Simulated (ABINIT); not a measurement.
# HgS (F-43m) in ABINIT: further runs

Aim: see how the results for HgS move with the level of theory and the settings. Levels: SOGGA, RPBE. Tasks: band structure.

All numbers are computed with ABINIT 10.8.3 (patched build); they aren't measurements. Logs are shortened: lines on timing, memory, paths and dates and some standing lists are left out, and cuts for length are marked. The log counts tension as positive stress, the text compression.

**1. The structure**

It takes space group F-43m (No. 216, cubic). The conventional cell has a = 5.852 Å, b = 5.852 Å, c = 5.852 Å, α = 90.00°, β = 90.00°, γ = 90.00°. Around Hg (site symmetry -43m) lie 4 S at 2.53 Å. S (site symmetry -43m) is surrounded by 4 Hg at 2.53 Å.

Measurements of this composition are mostly on another form, of space group No. 152.

**2. Band structure, SOGGA**

Contents of run.abi:

```
ndtset 2

pp_dirpath "./"
pseudos "Hg.GGA_PBE-JTH.xml, S.GGA_PBE-JTH.xml"

acell 3*1.0 Angstrom
rprim
     0.0000000000     2.9258500000     2.9258500000
     2.9258500000     0.0000000000     2.9258500000
     2.9258500000     2.9258500000     0.0000000000
ntypat 2
znucl 80 16
natom 2
typat 1 2
xred
     0.0000000000     0.0000000000     0.0000000000
     0.7500000000     0.7500000000     0.7500000000

ecut 20.0
pawecutdg 40.0

ixc -150130

occopt 3
tsmear 0.00183747

nstep 100

iomode 3
prtwf 0
prteig 0
prtebands 0
enunit 1
prtden1 1

kptopt1 1
ngkpt1 8 8 8
nshiftk1 1
shiftk1 0.0 0.0 0.0
nband1 13
tolvrs1 1.0e-9

iscf2 -2
getden2 1
nband2 17
nbdbuf2 2
tolwfr2 1.0e-12
kptopt2 -9
ndivsm2 5
prteig2 1
prtvol2 -3
kptbounds2
     0.0000000000     0.0000000000     0.0000000000
     0.5000000000     0.0000000000     0.5000000000
     0.5000000000     0.2500000000     0.7500000000
     0.3750000000     0.3750000000     0.7500000000
     0.0000000000     0.0000000000     0.0000000000
     0.5000000000     0.5000000000     0.5000000000
     0.6250000000     0.2500000000     0.6250000000
     0.5000000000     0.2500000000     0.7500000000
     0.5000000000     0.5000000000     0.5000000000
     0.3750000000     0.3750000000     0.7500000000
```

Potentials or basis: JTH PAW PBE v2.0.

Started as:

```bash
$ abinit run.abi > log 2>&1
```

run.abo:

```text
.Version 10.8.3 of ABINIT
 DATASET    1 : space group F-4 3 m (#216); Bravais cF (face-center cubic)
================================================================================
 Values of the parameters that define the memory need for DATASET  1.
     intxc =       0    ionmov =       0      iscf =      17    lmnmax =      18
     lnmax =       6     mgfft =      32  mpssoang =       3    mqgrid =    3001
     natom =       2  nloc_mem =       2    nspden =       1   nspinor =       1
    nsppol =       1      nsym =      24    n1xccc =       1    ntypat =       2
    occopt =       3   xclevel =       2
       mpw =        1456          nfft =       32768          nkpt =          29
 PAW method is used; the additional fine FFT grid is defined by:
   mgfftf=        48    nfftf =    110592
================================================================================
================================================================================

 DATASET    2 : space group F-4 3 m (#216); Bravais cF (face-center cubic)
================================================================================
 Values of the parameters that define the memory need for DATASET  2.
     intxc =       0    ionmov =       0      iscf =      -2    lmnmax =      18
     lnmax =       6     mgfft =      32  mpssoang =       3    mqgrid =    3001
     natom =       2  nloc_mem =       2    nspden =       1   nspinor =       1
    nsppol =       1      nsym =      24    n1xccc =       1    ntypat =       2
    occopt =       3   xclevel =       2
       mpw =        1460          nfft =       32768          nkpt =          87
 PAW method is used; the additional fine FFT grid is defined by:
   mgfftf=        48    nfftf =    110592
================================================================================
================================================================================

--------------------------------------------------------------------------------
------------- Echo of variables that govern the present computation ------------
--------------------------------------------------------------------------------
 -outvars: echo values of preprocessed input variables --------
            acell      1.8897261259E+00  1.8897261259E+00  1.8897261259E+00 Bohr
              amu      2.00590000E+02  3.20660000E+01
             ecut      2.00000000E+01 Hartree
           enunit           1
           getden1          0
           getden2          1
             iscf1         17
             iscf2         -2
              ixc     -150130
           jdtset        1    2
           kptopt1          1
           kptopt2         -9
         kptrlatt        8    0    0      0    8    0      0    0    8
          kptrlen1     6.25541186E+01
          kptrlen2     3.00000000E+01
            natom           2
            nband1         13
            nband2         17
[... 909 lines left out ...]
pressure_GPa: null
xred      :
- [  0.0000E+00,   0.0000E+00,   0.0000E+00, Hg]
- [  7.5000E-01,   7.5000E-01,   7.5000E-01,  S]
cartesian_forces: null
force_length_stats: {min: null, max: null, mean: null, }
...

 Integrated electronic density in atomic spheres:
 ------------------------------------------------
 Atom  Sphere_radius  Integrated_density
    1        2.40020          9.97247901
    2        1.90380          3.50697944

================================================================================

 ----iterations are completed or convergence reached----

 Mean square residual over all n,k,spin=   67.304E-14; max=  99.965E-14
 reduced coordinates (array xred) for    2 atoms
       0.000000000000      0.000000000000      0.000000000000
       0.750000000000      0.750000000000      0.750000000000

 cartesian coordinates (angstrom) at end:
    1      0.00000000000000     0.00000000000000     0.00000000000000
    2      4.38877500000000     4.38877500000000     4.38877500000000
 length scales=  1.889726125908  1.889726125908  1.889726125908 bohr
              =  1.000000000000  1.000000000000  1.000000000000 angstroms
 Eigenvalues (   eV  ) for nkpt=  87  k points:
 kpt#   1, nband= 17, wtk=  1.00000, kpt=  0.0000  0.0000  0.0000 (reduced coord)
 -10.04690   -3.85945   -3.85945   -3.85945   -2.93393   -2.93393    2.72122    3.26016
   3.26016    3.26016    9.14539    9.14539    9.14539   12.97697   14.63237   14.63237
  16.19699
 kpt#   2, nband= 17, wtk=  1.00000, kpt=  0.0357  0.0000  0.0357 (reduced coord)
 -10.03807   -3.86103   -3.85335   -3.85335   -2.93689   -2.93193    2.52829    3.22422
   3.22422    3.46219    9.04865    9.18595    9.18595   13.12112   14.40573   14.63157
  16.24805
 kpt#   3, nband= 17, wtk=  1.00000, kpt=  0.0714  0.0000  0.0714 (reduced coord)
 -10.01196   -3.86528   -3.83525   -3.83525   -2.94558   -2.92602    2.19910    3.12001
   3.12001    3.81680    8.79690    9.30402    9.30402   13.49866   13.91532   14.62894
  16.38918
 kpt#   4, nband= 17, wtk=  1.00000, kpt=  0.1071  0.0000  0.1071 (reduced coord)
  -9.96965   -3.87073   -3.80544   -3.80544   -2.95905   -2.91650    1.85133    2.95744
   2.95744    4.20081    8.46408    9.49244    9.49244   13.28872   14.11735   14.62475
  16.51821
 kpt#   5, nband= 17, wtk=  1.00000, kpt=  0.1429  0.0000  0.1429 (reduced coord)
[... 317 lines left out ...]
   1.70366    6.28510    8.40676   10.51381   10.93275   13.06627   14.66132   16.13093
  17.23848
 kpt#  85, nband= 17, wtk=  1.00000, kpt=  0.4028  0.4028  0.6944 (reduced coord)
  -9.35065   -3.61027   -3.40992   -3.08529   -2.87364   -2.43046   -1.85247    0.43733
   1.56563    6.43215    8.21183   10.74545   11.21182   12.69665   14.65270   16.48925
  17.71806
 kpt#  86, nband= 17, wtk=  1.00000, kpt=  0.3889  0.3889  0.7222 (reduced coord)
  -9.33103   -3.61188   -3.36835   -3.11069   -2.86644   -2.36093   -1.86898    0.32358
   1.43973    6.50332    8.03143   11.02434   11.47203   12.40320   14.70631   16.68977
  17.77463
 kpt#  87, nband= 17, wtk=  1.00000, kpt=  0.3750  0.3750  0.7500 (reduced coord)
  -9.31933   -3.61943   -3.33797   -3.14115   -2.85431   -2.29598   -1.90561    0.31517
   1.33496    6.52096    7.85339   11.22554   11.69172   12.29880   14.82507   16.65641
  17.43779

== END DATASET(S) ==============================================================
================================================================================

 -outvars: echo values of variables after computation  --------
            acell      1.8897261259E+00  1.8897261259E+00  1.8897261259E+00 Bohr
           etotal1    -5.2500912746E+01
            fcart1    -0.0000000000E+00 -0.0000000000E+00 -0.0000000000E+00
                      -0.0000000000E+00 -0.0000000000E+00 -0.0000000000E+00
            rprim      0.0000000000E+00  2.9258500000E+00  2.9258500000E+00
                       2.9258500000E+00  0.0000000000E+00  2.9258500000E+00
                       2.9258500000E+00  2.9258500000E+00  0.0000000000E+00
           strten1    -2.1150876021E-06 -2.1150876021E-06 -2.1150876021E-06
                       0.0000000000E+00  0.0000000000E+00  0.0000000000E+00
           xangst      0.0000000000E+00  0.0000000000E+00  0.0000000000E+00
                       4.3887750000E+00  4.3887750000E+00  4.3887750000E+00
             xred      0.0000000000E+00  0.0000000000E+00  0.0000000000E+00
                       7.5000000000E-01  7.5000000000E-01  7.5000000000E-01
 Calculation completed.
```

Wall time 1.8 min (1 thread of Arm Neoverse V1, shared host); peak memory 0.14 GiB.

Results:

```
Free energy                                           : -1428.6226 eV
Pressure                                              : 0.1 GPa
Band gap on the k mesh                                : none (metal or under the smearing width)
Valence electrons inside the program's atomic spheres : Hg 9.97; S 3.51
```

Levels at the corners of the path, in eV from the Fermi level:
| point | band 6 | band 7 | band 8 | band 9 | band 10 | band 11 | band 12 | band 13 |
| --- | --- | --- | --- | --- | --- | --- | --- | --- |
| Γ | -6.25 | -0.60 | -0.06 | -0.06 | -0.06 | 5.83 | 5.83 | 5.83 |
| X | -5.82 | -4.97 | -2.44 | -2.44 | 3.10 | 3.20 | 8.32 | 10.10 |
| W | -5.46 | -5.27 | -2.95 | -2.43 | 3.74 | 5.11 | 6.58 | 7.64 |
| K | -5.61 | -5.22 | -3.00 | -1.98 | 3.20 | 4.54 | 7.91 | 8.38 |
| Γ | -6.25 | -0.60 | -0.06 | -0.06 | -0.06 | 5.83 | 5.83 | 5.83 |
| L | -5.84 | -5.67 | -1.05 | -1.05 | 1.45 | 6.57 | 6.57 | 6.75 |
| U | -5.61 | -5.22 | -3.00 | -1.98 | 3.20 | 4.54 | 7.91 | 8.38 |
| W | -5.46 | -5.27 | -2.95 | -2.43 | 3.74 | 5.11 | 6.58 | 7.64 |
| L | -5.84 | -5.67 | -1.05 | -1.05 | 1.45 | 6.57 | 6.57 | 6.75 |
| K | -5.61 | -5.22 | -3.00 | -1.98 | 3.20 | 4.54 | 7.91 | 8.38 |

Caveat: the PAW data sets were made with another functional, which shifts forces and pressure a little; spin-orbit coupling is left out, which moves the levels of the heavy elements.

**3. Band structure, RPBE**

Changes to run.abi since step 2:

```diff
@@ -1,3 +1,5 @@
+# Datasets: ground state, then fixed potential
 ndtset 2
 
+# Pseudopotentials
 pp_dirpath "./"
@@ -5,2 +7,3 @@
 
+# Structure
 acell 3*1.0 Angstrom
@@ -18,12 +21,17 @@
 
-ecut 20.0
+# Plane-wave basis
+ecut 544.227725 eV
 pawecutdg 40.0
 
-ixc -150130
+# Exchange and correlation
+ixc 15
 
+# Bands and occupations
 occopt 3
-tsmear 0.00183747
+tsmear 0.05 eV
 
+# SCF cycle
 nstep 100
 
+# Output
 iomode 3
@@ -32,5 +40,8 @@
 prtebands 0
-enunit 1
 prtden1 1
+prtvha1 1
+prtvclmb1 1
+prtpot1 1
 
+# Dataset 1
 kptopt1 1
@@ -42,2 +53,3 @@
 
+# Dataset 2: bands along G-X-W-K-G-L-U-W-L-K
 iscf2 -2
@@ -48,5 +60,4 @@
 kptopt2 -9
-ndivsm2 5
+ndivsm2 6
 prteig2 1
-prtvol2 -3
 kptbounds2
```

Potentials or basis: JTH PAW PBE v2.0.

Started as:

```bash
$ abinit run.abi > log 2>&1
```

Run time: 1.9 min. Hardware: 1 thread of Arm Neoverse V1, shared host; peak memory 0.14 GiB.

The run converged. Its results:

| Quantity | Value |
| --- | --- |
| Free energy | -1428.0583 eV |
| Pressure | 6.5 GPa |
| Band gap on the k mesh | none (metal or under the smearing width) |
| Valence electrons inside the program's atomic spheres | Hg 9.98; S 3.55 |

Levels at the corners of the path, in eV from the Fermi level:
| point | band 5 | band 6 | band 7 | band 8 | band 9 | band 10 | band 11 | band 12 | band 13 | band 14 |
| --- | --- | --- | --- | --- | --- | --- | --- | --- | --- | --- |
| Γ | -6.25 | -6.25 | -0.38 | -0.06 | -0.06 | -0.06 | 6.01 | 6.01 | 6.01 | 10.22 |
| X | -6.09 | -5.81 | -4.90 | -2.38 | -2.38 | 3.24 | 3.55 | 8.73 | 10.28 | 10.28 |
| W | -6.31 | -5.47 | -5.19 | -2.84 | -2.36 | 3.80 | 5.41 | 6.83 | 8.06 | 10.65 |
| K | -6.17 | -5.60 | -5.14 | -2.90 | -1.93 | 3.34 | 4.80 | 8.32 | 8.54 | 9.24 |
| Γ | -6.25 | -6.25 | -0.38 | -0.06 | -0.06 | -0.06 | 6.01 | 6.01 | 6.01 | 10.22 |
| L | -6.18 | -5.84 | -5.53 | -1.03 | -1.03 | 1.65 | 6.76 | 6.76 | 7.09 | 10.42 |
| U | -6.17 | -5.60 | -5.14 | -2.90 | -1.93 | 3.34 | 4.80 | 8.32 | 8.54 | 9.24 |
| W | -6.31 | -5.47 | -5.19 | -2.84 | -2.36 | 3.80 | 5.41 | 6.83 | 8.06 | 10.65 |
| L | -6.18 | -5.84 | -5.53 | -1.03 | -1.03 | 1.65 | 6.76 | 6.76 | 7.09 | 10.42 |
| K | -6.17 | -5.60 | -5.14 | -2.90 | -1.93 | 3.34 | 4.80 | 8.32 | 8.54 | 9.24 |

Caveat: the PAW data sets were made with another functional, which shifts forces and pressure a little; spin-orbit coupling is left out, which moves the levels of the heavy elements.
